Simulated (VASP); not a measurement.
Crystal: MgSiP2.

```
CELL_PARAMETERS angstrom
-2.86050 2.86050 5.04750
2.86050 -2.86050 5.04750
2.86050 2.86050 -5.04750
ATOMIC_POSITIONS crystal
P 0.14500 0.62500 0.02000
P 0.87500 0.85500 0.48000
P 0.60500 0.12500 0.98000
P 0.37500 0.39500 0.52000
Si 0.75000 0.25000 0.50000
Si 0.00000 0.00000 0.00000
Mg 0.25000 0.75000 0.50000
Mg 0.50000 0.50000 0.00000
```

Program: VASP 6.6.1. Alike in all runs: task band structure; potentials or basis VASP PAW PBE potentials, release 64 (P, Si, Mg); no spin polarisation; cell as given; k mesh 8 × 8 × 8; cutoff (eV) 520; smearing gaussian 0.02 eV.

Question: Order these runs on this cell by their band gap on the k mesh, lowest first.
A. level PBE
B. level TB-mBJ
C. level r2SCAN

Answer: A (0.71 eV), C (0.95 eV), B (1.35 eV).

Caveats: forces of over 1 eV/Å show positions far from the minimum, so gaps and moduli don't describe the material at rest (some runs).

Wall-clock times with 8 atoms in the input: PBE band structure, 6.5 min; TB-mBJ band structure, 13 min; r2SCAN band structure, 23 min. They ran on 2 MPI ranks of Intel Xeon Platinum 8375C (Ice Lake). This isn't a like-for-like benchmark. The hosts were shared with other jobs, which can slow a run.
